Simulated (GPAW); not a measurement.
ZrPbO3:

```
CELL_PARAMETERS angstrom
4.13400 0.00000 0.00000
0.00000 2.94500 2.94850
0.00000 -2.94500 2.94850
ATOMIC_POSITIONS crystal
Pb 0.00000 0.00000 0.00000
Zr 0.50000 0.53100 0.53100
O 0.00000 0.52000 0.52000
O 0.50000 0.03800 0.51800
O 0.50000 0.51800 0.03800
```

* Program: GPAW 26.7.0
* Task: relaxation of cell and atoms
* Functional: PBEsol
* Dispersion: D4
* Potentials or basis: PAW data sets generated in the run's folder for this functional
* Cutoff: 800 eV
* Basis: pw
* k mesh: 4 × 4 × 4
* Occupations: fermi-dirac, width 0.05 eV
* Spin: no spin polarisation

At the start: pressure -4.1 GPa; volume 14.36 Å³/atom.

Problem. How do energy, volume and symmetry change on relaxing?

Solution. Over 22 steps the energy falls by 65.1 meV/atom and the volume is 14.20 Å³/atom (-1.1 %); space group Amm2 (No. 38, to 0.05 Å).

Step by step:
| step | energy change (eV) | largest force (eV/Å) | pressure (GPa) | volume (Å³) |
| --- | --- | --- | --- | --- |
| 1 | 0.0000 | 0.9102 | -4.12 | 71.79 |
| 2 | -0.0314 | 0.7256 | -3.68 | 71.57 |
| 3 | -0.1033 | 0.6203 | -0.77 | 70.37 |
| 4 | -0.1110 | 0.5474 | -0.58 | 70.27 |
| 5 | -0.1474 | 0.5212 | 1.80 | 69.17 |
| 6 | -0.1535 | 0.4924 | 1.42 | 69.31 |
| 7 | -0.1774 | 0.5141 | 0.70 | 69.61 |
| 8 | -0.2513 | 0.9132 | -0.91 | 70.98 |
| 9 | -0.2789 | 0.5404 | -1.37 | 70.99 |
| 10 | -0.3089 | 0.2298 | -1.46 | 71.34 |
| 11 | -0.3156 | 0.1101 | -0.72 | 71.16 |
| 12 | -0.3169 | 0.0839 | -0.67 | 71.12 |
| 13 | -0.3212 | 0.0760 | 0.02 | 70.83 |
| 14 | -0.3224 | 0.0703 | 0.45 | 70.68 |
| 15 | -0.3230 | 0.0422 | 0.59 | 70.67 |
| 16 | -0.3235 | 0.0384 | 0.54 | 70.71 |
| 17 | -0.3242 | 0.0412 | 0.29 | 70.84 |
| 18 | -0.3247 | 0.0352 | -0.01 | 70.97 |
| 19 | -0.3249 | 0.0314 | -0.17 | 71.03 |
| 20 | -0.3250 | 0.0311 | -0.23 | 71.04 |
| 21 | -0.3252 | 0.0240 | -0.22 | 71.03 |
| 22 | -0.3253 | 0.0179 | -0.14 | 71.00 |

Final structure:
```
Pb Zr O
1.0
     4.09044    0.00000    0.00000
     0.00000    2.91994    2.97238
     0.00000   -2.91994    2.97238
Pb Zr O
1 1 3
Direct
  0.00000 0.95270 0.95270
  0.50000 0.50686 0.50686
  0.00000 0.55776 0.55776
  0.50000 0.02835 0.56128
  0.50000 0.56128 0.02835
```

Caveat: the k mesh is coarse; the real-space grid changes only in steps as the cell moves.

Run time: a run of the PBEsol+D4 cell relaxation behind this (5 atoms in its input) took 20 min on one thread of Arm Neoverse V1. The host was shared with other jobs.
